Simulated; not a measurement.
Sr2NCl: distorted cells

These are results of an electronic-structure code, DFT PBE, scalar-relativistic, plane waves, PAW, not measurements.

Settings: cutoff 420 eV, Γ-centred mesh 9×9×9 on the computed 4-atom cell, Gaussian smearing of 0.02 eV; no spin polarisation.

Reference cell:

```
Sr N Cl
1.0
     1.94430    1.12254    6.96590
    -1.94430    1.12254    6.96590
     0.00000   -2.24508    6.96590
Sr N Cl
2 1 1
Direct
  0.23080 0.23080 0.23080
  0.76920 0.76920 0.76920
  0.50000 0.50000 0.50000
  0.00000 0.00000 0.00000
```

Each variant moves atoms of this cell by the vectors given, if any (Å), and then applies a symmetric strain (tensor components, Cartesian axes). The reference cell isn't relaxed at this level. Energies are per atom at zero smearing, counted from the lowest variant. Pressure is positive in compression.

1. no strain; moves: N3 (0.225, 0.000, 0.000)
2. strain (xx yy zz yz xz xy, %) -5.60 -5.60 3.40 0.00 0.00 0.00; moves: Sr1 (0.000, 0.000, 0.042); Sr2 (0.000, 0.000, -0.042)
3. strain (xx yy zz yz xz xy, %) -6.82 -1.96 -2.67 1.48 -0.29 -1.11; moves: Sr1 (-0.025, -0.135, 0.018); Sr2 (-0.028, 0.045, 0.059); N3 (0.074, 0.044, -0.011); Cl4 (-0.021, 0.046, -0.066)
4. strain (xx yy zz yz xz xy, %) 3.51 3.51 5.01 0.00 0.00 0.00; moves: Sr1 (0.000, 0.000, -0.212); Sr2 (0.000, 0.000, 0.212)

Task: Order the variants by energy, lowest first.

Result: 1 (0.0 meV/atom), 2 (54.5 meV/atom), 4 (83.1 meV/atom), 3 (103.6 meV/atom).

Task: Order them by pressure, highest first.

Result: 3 (11.35 GPa), 2 (5.84 GPa), 1 (1.92 GPa), 4 (-0.95 GPa).

Time and hardware: 4 timed runs behind this (PBE single point; inputs of 4 atoms) took 7.1 to 58 s of wall time each, on one thread (processor not recorded). Launch command: `dft run input.yaml --threads 1 --pin off --max-ram 1331MiB --backend cpu --events-out ev --progress --plain --runs-dir out`. The program was a development build.
